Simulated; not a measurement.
**Li2CO3: gradients before and after relaxing the atoms**

Start: an entry of the Crystallography Open Database (COD).

Space group C2/c (No. 15); a = 8.3526, b = 4.9735, c = 6.1894 Å, β = 114.68°.

```
site  Wyckoff  site symmetry       x       y       z
  Li       8f              1  0.6955  0.9443  0.8312
   C       4e              2  0.5000  0.5676  0.2500
  O7       4e              2  0.5000  0.8231  0.2500
  O9       8f              1  0.1468  0.9366  0.3136
```

One atom of each set is listed; the run and its k-mesh use a cell of 12 atoms with edges of 4.86, 4.86, 6.19 Å.

All values are calculated (DFT, PBE, plane waves and PAW (field gradients read without the response of the frozen cores, which leaves them typically 4 to 6 % off), scalar-relativistic, 420 eV cutoff, Γ-centred 6×6×4 k-points, Fermi–Dirac smearing 0.02 eV), not measured.

The largest force at the start is 0.61 eV/Å. Relaxing the ions at fixed cell moves them by 0.033 Å at most (atom 1, Li) and 0.020 Å rms. End positions:

Li (0.6976, 0.9475, 0.8362)
C (0.5000, 0.5667, 0.2500)
O7 (0.5000, 0.8240, 0.2500)
O9 (0.1474, 0.9355, 0.3126)

| site | moved (Å) | first shell before | first shell after | V_zz before (10²¹ V/m²) | η before |
| --- | --- | --- | --- | --- | --- |
| Li | 0.033 | 4 O at 1.89–2.04 Å | 4 O at 1.89–2.01 Å | 0.097 | 0.69 |
| C | 0.004 | 3 O at 1.27–1.30 Å | 3 O at 1.28–1.30 Å | 2.67 | 0.14 |
| O7 | 0.005 | 1 C at 1.27 Å, 2 Li at 1.89 Å | 1 C at 1.28 Å, 2 Li at 1.89 Å | -12.18 | 0.96 |
| O9 | 0.011 | 1 C at 1.30 Å, 3 Li at 1.93–2.04 Å | 1 C at 1.30 Å, 3 Li at 1.94–2.01 Å | 12.73 | 0.89 |

Question: What are V_zz and η after the relaxation?

Answer: 

```json
{"site": "Li", "V_zz after": "0.081", "η after": "0.83", "change of V_zz": "-0.02"}
{"site": "C", "V_zz after": "2.66", "η after": "0.14", "change of V_zz": "-0.01"}
{"site": "O7", "V_zz after": "-12.25", "η after": "0.98", "change of V_zz": "-0.07"}
{"site": "O9", "V_zz after": "12.87", "η after": "0.88", "change of V_zz": "+0.14"}
```

The largest change of V_zz is on O9, from 12.73 to 12.87. In per cent, |V_zz| changes by 0 on C, +1 on O (all sites that start above 0.5).

Before: At this cell the principal stresses reach 5 GPa in size with PBE, which can matter for small gradients.

Timing: of two timed runs behind this (inputs of 12 atoms), the shorter took 16 s of wall time and the longer 41 s, on one thread of Intel Xeon Platinum 8259CL (Skylake/Cascade Lake). Launch command: `dft run input.yaml --threads 1 --pin off --max-ram 3072MiB --backend cpu --events-out ev --progress --plain --runs-dir out`. The hosts were shared, so the times are rough. The program was a development build.
